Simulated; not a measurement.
The system is TiRh.

```
Rh Ti
1.0
     3.11520    0.00000    0.00000
     0.00000    3.11520    0.00000
     0.00000    0.00000    3.11520
Rh Ti
1 1
Direct
  0.00000 0.00000 0.00000
  0.50000 0.50000 0.50000
```

The cell comes from a database or a generator and needn't be the stable form of this composition.

Program: an electronic-structure code. Alike in all runs: task band structure; cell as given; smearing fermi-dirac 0.05 eV. Hardware: 2 threads of Arm Neoverse V1, on a shared host.

Task: Order these runs on this cell by their wall time, lowest first.
A. level PBEsol; potentials or basis built-in PAW earlier set; spin off; k mesh 9 × 9 × 9; cutoff (eV) 740
B. level PBEsol; potentials or basis built-in PAW; spin off; k mesh 9 × 9 × 9; cutoff (eV) 420
C. level LDA; potentials or basis built-in PAW; spin SOC, no magnetisation; k mesh 7 × 7 × 7; cutoff (eV) 420
D. level r2SCAN; potentials or basis built-in PAW; spin SOC, no magnetisation; k mesh 7 × 7 × 7; cutoff (eV) 500

Result: B (1.7 s), A (4.3 s), C (11 s), D (27 s).

Not every run made on this cell is shown here.
